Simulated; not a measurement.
# Epitaxial strain in HfN: moduli and critical thickness

Computed with DFT r2SCAN, scalar-relativistic, plane waves, PAW. Run with 500 eV cutoff, 16×16×12 k-mesh, Gaussian smearing of 0.10 eV, no spin polarisation.

Reference structure (relaxed):

```
CELL_PARAMETERS angstrom
2.26274 2.26274 0.00000
-2.26274 2.26274 0.00000
0.00000 0.00000 4.52548
ATOMIC_POSITIONS crystal
Hf 0.00000 0.00000 0.00000
Hf 0.50000 0.50000 0.50000
N 0.50000 0.50000 0.00000
N 0.00000 0.00000 0.50000
```

The a-b plane is strained alike in both directions, as on a substrate, while c and the atoms relax within the symmetry that the strain leaves. Stress is positive in compression; energies are free energies at the smearing used, per atom. In a metal the modulus and the response of c depend on the k mesh and the smearing, and in simple metals such as Al they can be off by tens of per cent.

Spin–orbit coupling is left out, which can shift energies with elements as heavy as these.

| strain (%) | c (Å) | σ in plane (GPa) | ΔE (meV/atom) |
| --- | --- | --- | --- |
| -1.5 | 4.5486 | 11.59 | 12.35 |
| +0.0 | 4.5255 | 0.10 | 0.00 |
| +1.5 | 4.5004 | -9.39 | 10.44 |

Get the biaxial modulus twice, from the stresses and from the energies of the innermost pair.

From stress: M = −Δσ/Δε = (11.59 − (-9.39)) / 0.030 = 699 GPa. Two in-plane directions each store σε/2, so the energy density is Mε²: M = (mean ΔE)/(V ε²) = 11.40 meV / (11.585 Å³ × 0.015²) × 0.16022 GPa Å³/meV = 701 GPa. The two agree.

How does c respond, and up to what thickness can a film with 1 % or 2 % misfit stay coherent on a thick substrate?

c answers with ε_c = −0.36 ε. In an isotropic solid that ratio is 2ν/(1 − ν), so ν = r/(2 + r) = 0.15. A film of thickness h stores Mε²h per area, 69.9 mJ/m² per nm at 1 %. The Matthews–Blakeslee balance for pure edge misfit dislocations, h = b/(8πf(1 + ν)) × (ln(h/b) + 1), with b taken as the in-plane vector a = 3.20 Å, solved by iteration, gives 3.9 nm at f = 1 % and 1.3 nm at 2 %. This is an isotropic estimate in which the moduli cancel; the real Burgers vector, glide system, anisotropy and slow kinetics can shift it by a factor of a few, mostly upward.

Cost: 3 runs of about 9.1 core-minutes in all, on Intel Xeon Platinum 8259CL (Skylake/Cascade Lake) (shared hosts).